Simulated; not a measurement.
**PbI2 under changes of volume**

One of the cells (41.837 Å³/atom); the others are scaled copies at fixed shape and fractional positions:

```
Pb I
1.0
     4.55700    0.00000    0.00000
    -2.27850    3.94648    0.00000
     0.00000    0.00000   13.95800
Pb I
2 4
Direct
  0.66667 0.33333 0.50000
  0.33333 0.66667 0.00000
  0.00000 0.00000 0.13300
  0.00000 0.00000 0.63300
  0.66667 0.33333 0.86700
  0.33333 0.66667 0.36700
```

```yaml
Program: an electronic-structure code
Functional: PBE
Potentials_or_basis: built-in PAW
Cutoff: "420 eV (not typed: the program's choice for these potentials)"
k_mesh: 7 × 7 × 2
Occupations: fermi-dirac, width 0.05 eV
Spin: no spin polarisation
```

| volume (Å³/atom) | energy over the lowest point (meV/atom) | pressure (GPa) | gap on the mesh (eV) | largest force (eV/Å) |
| --- | --- | --- | --- | --- |
| 39.327 | 56.85 | 3.9 | 2.14 | 0.470 |
| 40.164 | ? | ? | ? | ? |
| 41.000 | 24.38 | 2.4 | 2.19 | 0.236 |
| 41.837 | 13.74 | 1.7 | 2.21 | 0.132 |
| 42.674 | 6.35 | 1.1 | 2.23 | 0.035 |
| 43.510 | 1.87 | 0.6 | 2.24 | 0.055 |
| 44.347 | 0.00 | 0.1 | 2.25 | 0.138 |

Task: What does the run at 40.164 Å³/atom give?

Result: Energy over the lowest point 38.61 meV/atom; pressure 3.1 GPa; gap on the mesh 2.17 eV; largest force 0.348 eV/Å.

Worked out: A Birch-Murnaghan fit of order 3 (a polynomial in V^(-2/3)) to the other rows has its minimum at 44.58 Å³/atom, just outside them, with B0 = V·E''(V) = 23 GPa and B' = 4.6 at fixed shape and positions, which overstates the stiffness. It gives 38.60 meV/atom at 40.164 Å³/atom, against the run's 38.61, and -dE/dV = 3.1 GPa, against 3.1. A parabola through the other rows of the gap, of slope 1.23 eV per unit of ln V (its deformation potential) there, gives 2.17 eV, against the run's 2.17.

Energies are extrapolated to zero smearing.

Caveats: odd divisions of the mesh miss points on the zone boundary, where band edges often lie, so the gap on the mesh can be too wide; spin-orbit coupling is left out, which as a rule narrows the gap of such compounds by several tenths of an eV; this functional lacks dispersion, which binds the layers, so the pressure and a relaxed spacing across them are unreliable.

A mesh can miss the band edges.

Time and hardware: 7 timed runs behind this (PBE single point; inputs of 6 atoms) took 9.5 to 14 s of wall time each (median 10 s), on 2 threads of Arm Neoverse V1. Launch command: `dft run input.yaml --threads 2 --pin off --max-ram 5120MiB --backend cpu --events-out ev --progress --plain --runs-dir out`. The hosts were shared, and the program was a development build.
